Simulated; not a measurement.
Runs of the program on SrMn2P2. Symmetry: P-3m1, No. 164, trigonal system. The conventional cell has a = 3.852 Å, b = 3.852 Å, c = 7.126 Å, α = 90.00°, β = 90.00°, γ = 120.00°. Sr (site symmetry -3m) is surrounded by 6 P at 3.06 Å. Around Mn (site symmetry 3m) lie 4 P at 2.27 to 2.32 Å. P (site symmetry 3m) is surrounded by 4 Mn at 2.27 to 2.32 Å. The cell is a database's computed one.

```tsv
task	level	cell	smearing	gap on the mesh (eV)	pressure (GPa)	moment (μB)	relaxed volume (Å³/atom)
relaxation of cell and atoms	BLYP+D4	relaxed	fermi-dirac 0.05 eV	-	0.0	3.97	18.01
relaxation of cell and atoms	revPBE+D4	relaxed	fermi-dirac 0.05 eV	none	0.0	4.00	(b)
single point	PBE	as given	gaussian 0.015 eV	none	(a)	4.18	-
relaxation of cell and atoms	BLYP+D3(BJ)	relaxed	fermi-dirac 0.05 eV	-	0.0	3.75	17.51
```

Alike in all rows: potentials or basis built-in PAW; spin collinear, ferromagnetic start; k mesh 8 × 8 × 4; cutoff (eV) 420.

Fill in the values left out.

(a) -0.4; (b) 17.63.

Caveats: only a ferromagnetic start was run, and an antiferromagnetic order may lie lower in energy; the plane-wave basis is chosen anew once the cell has moved, so the energies of steps on either side of that aren't comparable (some runs); the PAW data sets come from PBE, with cores solved anew for the run's functional, which leaves a small shift of forces and pressure (some runs); pairwise dispersion overbinds metals, which lowers pressure and volume (some runs).

A k mesh can miss the band edges, and the runs leave out spin-orbit coupling on Sr.

A gap of «none» marks a metal or a gap under the smearing width.

Wall-clock times with 5 atoms in the input: PBE single point, 10 s; BLYP+D4 cell relaxation, 37 s; BLYP+D3(BJ) cell relaxation, 43 s; revPBE+D4 cell relaxation, 51 s. They ran on 2 threads of Intel Xeon Platinum 8375C (Ice Lake). Launch command: `dft run input.yaml --threads 2 --pin off --max-ram 5632MiB --backend cpu --events-out ev --progress --plain --runs-dir out`. Each time covers all that its run computed. The hosts were shared with other jobs. The program was a development build.
